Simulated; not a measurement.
# NbIr under changes of volume

One of the cells (15.684 Å³/atom); the others are scaled copies at fixed shape and fractional positions:

```
CELL_PARAMETERS angstrom
2.85035 0.00000 0.00000
0.00000 2.85035 0.00000
0.00000 0.00000 3.86100
ATOMIC_POSITIONS crystal
Ir 0.00000 0.00000 0.00000
Nb 0.50000 0.50000 0.50000
```

```yaml
Program: an electronic-structure code
Functional: LDA
Potentials_or_basis: built-in PAW
Cutoff: "420 eV (not typed: the program's choice for these potentials)"
k_mesh: 9 × 9 × 7
Occupations: fermi-dirac, width 0.05 eV
Spin: spin-orbit coupling, no magnetisation
```

| volume (Å³/atom) | energy over the lowest point (meV/atom) | pressure (GPa) |
| --- | --- | --- |
| 14.743 | ? | ? |
| 15.057 | 2.46 | 4.5 |
| 15.371 | 0.00 | -1.7 |
| 15.684 | 8.87 | -7.1 |
| 15.998 | 27.88 | -12.1 |
| 16.312 | 55.96 | -16.4 |
| 16.625 | 92.16 | -20.4 |

Q: What does the run at 14.743 Å³/atom give?

A: Energy over the lowest point 17.62 meV/atom; pressure 11.3 GPa.

Worked out: A Birch-Murnaghan fit of order 3 (a polynomial in V^(-2/3)) to the other rows has its minimum at 15.28 Å³/atom with B0 = V·E''(V) = 290 GPa and B' = 4.3 at fixed shape and positions, which overstates the stiffness. It gives 17.51 meV/atom at 14.743 Å³/atom, against the run's 17.62, and -dE/dV = 11.1 GPa, against 11.3.

Energies are extrapolated to zero smearing.

Caveats: the PAW data sets come from PBE, with cores solved anew for the run's functional, which leaves a small shift of forces and pressure.

Run times: 6 timed runs behind this (LDA single point with spin-orbit coupling; inputs of 2 atoms) needed 5.1 to 8.2 s of wall time each (median 5.4 s), on 2 threads of Arm Neoverse V1. Launch command: `dft run input.yaml --threads 2 --pin off --max-ram 5632MiB --backend cpu --events-out ev --progress --plain --runs-dir out`. The hosts were shared, and the program was a development build.
